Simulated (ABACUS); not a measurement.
# TlCl under changes of volume

One of the cells (28.179 Å³/atom); the others are scaled copies at fixed shape and fractional positions:

```
Tl Cl
1.0
     3.83400    0.00000    0.00000
     0.00000    3.83400    0.00000
     0.00000    0.00000    3.83400
Tl Cl
1 1
Direct
  0.00000 0.00000 0.00000
  0.50000 0.50000 0.50000
```

| Quantity | Value |
| --- | --- |
| Program | ABACUS 3.10.1 |
| Functional | PBE |
| Potentials or basis | PseudoDojo NC SR 0.4.1 PBE standard |
| Cutoff | 1361 eV |
| Density cutoff | 5442 eV |
| Basis | TZDP LCAO (the cutoffs set its grid) |
| k mesh | 7 × 7 × 7 |
| Occupations | fermi-dirac, width 0.05 eV |
| Spin | no spin polarisation |

| volume (Å³/atom) | energy over the lowest point (meV/atom) | pressure (GPa) | gap on the mesh (eV) |
| --- | --- | --- | --- |
| 26.488 | ? | ? | ? |
| 27.052 | 20.91 | 2.7 | 2.49 |
| 27.615 | 12.64 | 2.0 | 2.52 |
| 28.179 | 6.66 | 1.4 | 2.54 |
| 28.743 | 2.67 | 0.9 | 2.57 |
| 29.306 | 0.51 | 0.4 | 2.60 |
| 29.870 | 0.00 | -0.1 | 2.62 |

Question: What does the run at 26.488 Å³/atom give?

Answer: Energy over the lowest point 31.72 meV/atom; pressure 3.5 GPa; gap on the mesh 2.46 eV.

Worked out: A Birch-Murnaghan fit of order 3 (a polynomial in V^(-2/3)) to the other rows has its minimum at 29.78 Å³/atom with B0 = V·E''(V) = 22 GPa and B' = 4.7. It gives 31.70 meV/atom at 26.488 Å³/atom, against the run's 31.72, and -dE/dV = 3.5 GPa, against 3.5. A straight line through the other rows of the gap, of slope 1.33 eV per unit of ln V (its deformation potential), extrapolates to 2.46 eV, against the run's 2.46.

Energies are extrapolated to zero smearing.

Caveats: the atomic orbitals were generated for these runs and aren't a published set; spin-orbit coupling is left out, which as a rule narrows the gap of such compounds by several tenths of an eV; an odd mesh through Γ misses points on the zone boundary, where band edges often lie; the basis of atomic orbitals isn't converged, which shifts pressures, moduli and gaps.

Run times: 7 timed runs behind this (PBE equation of state; inputs of 2 atoms) took 5.2 to 6 s of wall time each (median 5.6 s), on 4 MPI ranks of Intel Xeon at 2.6 GHz (Ice Lake). Launch command: `OMP_NUM_THREADS=1 mpirun -np 4 abacus > log`. The hosts were shared, so the times are rough.
